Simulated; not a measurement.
## BeSe under changes of volume

One of the cells (16.290 Å³/atom); the others are scaled copies at fixed shape and fractional positions:

```
Se Be
1.0
     0.00000    2.53500    2.53500
     2.53500    0.00000    2.53500
     2.53500    2.53500    0.00000
Se Be
1 1
Direct
  0.75000 0.75000 0.75000
  0.00000 0.00000 0.00000
```

| Item | Value |
| --- | --- |
| Program | unnamed code |
| Functional | LDA |
| Potentials or basis | built-in PAW |
| Cutoff | 420 eV (not typed: the program's choice for these potentials) |
| k mesh | 9 × 9 × 9 |
| Occupations | fermi-dirac, width 0.05 eV |
| Spin | no spin polarisation |

```tsv
volume (Å³/atom)	energy over the lowest point (meV/atom)	pressure (GPa)	gap on the mesh (eV)
15.313	20.96	6.6	2.33
15.639	9.84	4.4	2.38
15.965	?	?	?
16.290	0.00	0.6	2.47
16.616	0.52	-1.1	2.51
16.942	4.22	-2.6	2.55
17.268	10.82	-3.9	2.59
```

Problem. What does the run at 15.965 Å³/atom give?

Solution. Energy over the lowest point 2.98 meV/atom; pressure 2.4 GPa; gap on the mesh 2.43 eV.

Worked out: A Birch-Murnaghan fit of order 3 (a polynomial in V^(-2/3)) to the other rows has its minimum at 16.40 Å³/atom with B0 = V·E''(V) = 84 GPa and B' = 3.9. It gives 2.98 meV/atom at 15.965 Å³/atom, against the run's 2.98, and -dE/dV = 2.4 GPa, against 2.4. A straight line through the other rows of the gap, of slope 2.15 eV per unit of ln V, gives 2.42 eV, against the run's 2.43.

Energies are extrapolated to zero smearing.

Caveats: odd divisions of the mesh miss points on the zone boundary, where band edges often lie, so the gap on the mesh can be too wide; the PAW data sets come from PBE, with cores solved anew for the run's functional, which leaves a small shift of forces and pressure.

A mesh can miss the band edges. Spin-orbit coupling on Se is left out.

Run times: 7 timed runs behind this (LDA single point; inputs of 2 atoms) took 0.84 to 1.1 s of wall time each (median 1 s), on 2 threads of Arm Neoverse V1. Launch command: `dft run input.yaml --threads 2 --pin off --max-ram 5632MiB --backend cpu --events-out ev --progress --plain --runs-dir out`. The hosts were shared, so the times are rough. The program was a development build.
